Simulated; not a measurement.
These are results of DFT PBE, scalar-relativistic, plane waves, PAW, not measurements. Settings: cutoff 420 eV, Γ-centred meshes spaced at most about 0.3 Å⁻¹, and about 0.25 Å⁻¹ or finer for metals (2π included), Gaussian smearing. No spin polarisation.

Each guess is relaxed in cell and atoms at zero pressure, on a coarse mesh first where it starts far from rest and then on a converged one. The steps can't lower the symmetry of the start, but it can rise. Energies are static (0 K, no zero-point motion).

This guess for LaSiRu isn't its lowest structure:

```cif
data_structure
_symmetry_space_group_name_H-M 'P-6m2'
_symmetry_Int_Tables_number 187
_cell_length_a 4.4427
_cell_length_b 4.4427
_cell_length_c 6.9640
_cell_angle_alpha 90.000
_cell_angle_beta 90.000
_cell_angle_gamma 120.000
_cell_volume 119.04
loop_
_atom_site_label
_atom_site_type_symbol
_atom_site_symmetry_multiplicity
_atom_site_Wyckoff_symbol
_atom_site_fract_x
_atom_site_fract_y
_atom_site_fract_z
_atom_site_occupancy
La1 La 1 b 0.00000 0.00000 0.50000 1
La2 La 1 a 0.00000 0.00000 0.00000 1
Si1 Si 2 i 0.66667 0.33333 0.21150 1
Ru1 Ru 2 h 0.33333 0.66667 0.71137 1
```

Problem. What does it relax into?

Solution. P-6m2 at 19.8 Å³/atom → P-6m2 at 21.9 Å³/atom. Conventional cell: a = 4.146 Å, c = 4.408 Å. La has 6 Si at 3.25 Å, 6 Ru at 3.25 Å, 6 La at 4.15 Å and 2 La at 4.41 Å; Si is surrounded by 3 Ru at 2.39 Å and 6 La at 3.25 Å; around Ru lie 3 Si at 2.39 Å and 6 La at 3.25 Å.

```
La Si Ru
1.0
     4.14625    0.00000    0.00000
    -2.07312    3.59076    0.00000
     0.00000    0.00000    4.40807
La Si Ru
1 1 1
Direct
  0.66667 0.33333 0.00000
  0.33333 0.66667 0.50000
  0.00000 0.00000 0.50000
```

Problem. Compare it with the lowest LaSiRu structure at this level.

Solution. It lies 194 meV/atom above the lowest of the 6 forms computed, a structure that the Crystallography Open Database (COD) lists. Space group P4/nmm (No. 129), tetragonal, a = 4.254 Å, c = 7.183 Å. La has 4 Ru at 3.11 Å, 4 Si at 3.19 Å, 1 Si at 3.46 Å, 1 Si at 3.73 Å, 4 La at 4.01 Å and 4 La at 4.25 Å; Si has 4 Ru at 2.44 Å, 4 La at 3.19 Å and 1 La at 3.46 Å; around Ru lie 4 Si at 2.44 Å, 4 Ru at 3.01 Å and 4 La at 3.11 Å. That form has 21.7 Å³/atom and no gap on its mesh, nor has the guess's end. Counting Si atoms around La and Ru (those within 1.25 times the shortest such distance or 1.15 times the sum of covalent radii), the guess's end has La 6, Ru 3 and the lowest form has La 6, Ru 4. Shaken at random and relaxed again, the guess's end came back.

Some candidate types were left out of the draw beforehand, so a known form may be missing.
